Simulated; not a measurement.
**Al3GaN4: moving Ga off its site**

Al3GaN4, Pm, a = 5.083 Å, b = 3.151 Å, c = 5.455 Å, β = 90.0°. The structure is a Materials Project entry; whether it is the stable form wasn't checked. The program: PBE, PAW, 420 eV, Γ-centred 6×8×4 mesh on 8 atoms, Gaussian smearing 0.05 eV; no spin polarisation.

```
CELL_PARAMETERS angstrom
5.08300 0.00000 -0.00018
0.00000 3.15106 0.00000
-0.00358 0.00000 5.45540
ATOMIC_POSITIONS crystal
Al 0.50017 0.50000 0.16730
Al 0.00065 0.50000 0.83503
Al 0.00094 0.00000 0.33148
Ga 0.49941 0.00000 0.66622
N 0.11010 0.00000 0.66627
N 0.12283 0.50000 0.16717
N 0.62584 0.50000 0.84123
N 0.62366 0.00000 0.32529
```

Atom 4 (Ga) moves by x along the unit vector (0.707, -0.707, 0.000), with its periodic images; all else is held. y is the free energy of the cell over the start, F the force along the path summed over the moved atoms.

```tsv
x (Å)	y (meV)	F (eV/Å)
-0.3000	?	?
-0.2250	370.4	3.27
-0.1500	165.5	2.19
-0.0750	41.7	1.11
0.0000	0.0	0.00
0.0750	42.7	-1.15
0.1500	173.7	-2.36
0.2250	398.8	-3.66
0.2625	549.0	-4.36
0.3000	725.9	-5.08
```

Fit y = c2 x² + c3 x³ + c4 x⁴ to the energies of the other rows, give the force constant, and predict energy and force of the missing row.

Least squares on the rows shown. y = 7479.8 x² + 1246.3 x³ + 2344.4 x⁴. The force constant is 2 c2 = 15.0 eV/Å² (for all images moving together, not for a lone atom). The force −dy/dx at the missing row is 4.40 eV/Å (computed 4.35). At x = -0.3000 the fit asked for gives 658.5 meV. The run gave 656.3 meV, so the fit is 2.2 meV too high, a small miss on the scale of the series.

Cost: 10 runs of about 4.5 core-minutes in all, on Intel Xeon Processor @ 2.70GHz (shared hosts).